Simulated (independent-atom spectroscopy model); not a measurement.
**Electron backscattering and penetration of Pr₃Tl**

Material: Pr₃Tl, density 8.663 g/cm³ (from a cell in the Crystallography Open Database). Monte Carlo simulation with 6000 electron tracks, free-atom Dirac elastic cross sections and the Joy-Luo stopping power; no straggling, secondaries or channelling.

Beam tilt 30° from the normal.

```csv
beam (keV),backscatter coefficient,mean exit energy / beam energy,depth holding 99 % of tracks (nm),median deposition depth (nm),radius holding 90 % of exits (nm)
10,0.49,0.77,380,110,190
20,0.50,0.78,1100,320,580
25,0.50,0.78,1600,440,830
```

Run: 2.1 s of CPU time on 1 thread of Intel(R) Xeon(R) Processor @ 2.60GHz (shared host), peak memory 0.87 GiB.
